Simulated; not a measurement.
## CsAu: excitons and shallow donors from band masses and screening

All numbers below come from DFT PBE, scalar-relativistic, plane waves, PAW.

Plane waves to 420 eV, a k mesh through Γ of 6×6×6 on the computed 2-atom cell and Gaussian smearing (0.02 eV); no spin polarisation.

Relaxed cell: Pm-3m, a = 4.373 Å, b = 4.373 Å, c = 4.373 Å, α = 90.00°, β = 90.00°, γ = 90.00°, 2 atoms in the primitive cell.

The calculation gives a Kohn–Sham gap of 1.08 eV, an electron mass of 0.269 mₑ and a hole mass of 0.23 mₑ (harmonic means over x, y, z and over the bands degenerate at each edge), and ε∞ = 6.13 (independent particles, mean of the diagonal).

Question: Estimate the binding energy and radius of a Wannier–Mott exciton and of a shallow donor, and say whether the hydrogenic model can hold.

Answer: The reduced mass is μ = mₙmₕ/(mₙ + mₕ) = 0.124 mₑ, with mₙ and mₕ the band masses. With E_b = 13.606 eV × μ/ε² and a = 0.529 Å × ε/μ (μ in mₑ) the exciton has E_b = 45 meV and a = 26 Å. For a donor μ is the electron mass: 98 meV and 12.0 Å. The exciton's radius is 6 times the shortest lattice vector (4.37 Å), so the continuum picture is reasonable. In a polar crystal the ions screen too, so a state bound more weakly than an optical phonon feels the larger static constant, which lowers the energy and widens the orbit. The other way, the small Kohn–Sham gap and the missing local fields make ε∞ too large and the masses tend to be too light, which underbinds. The edges lie at different points of the zone, so the exciton is indirect.

Spin-orbit coupling is left out, which matters for the bands of heavy elements.

Cost: 3 of the runs behind this (inputs of 2 atoms) took 6.7 to 47 s of wall time each, on one thread of Intel Xeon at 2.5 GHz (Skylake/Cascade Lake). Of these: PBE single point, 36 s. Launch command: `dft run input.yaml --threads 1 --pin off --max-ram 2560MiB --backend cpu --events-out ev --progress --plain --runs-dir out`. The hosts were shared, and the program was a development build.
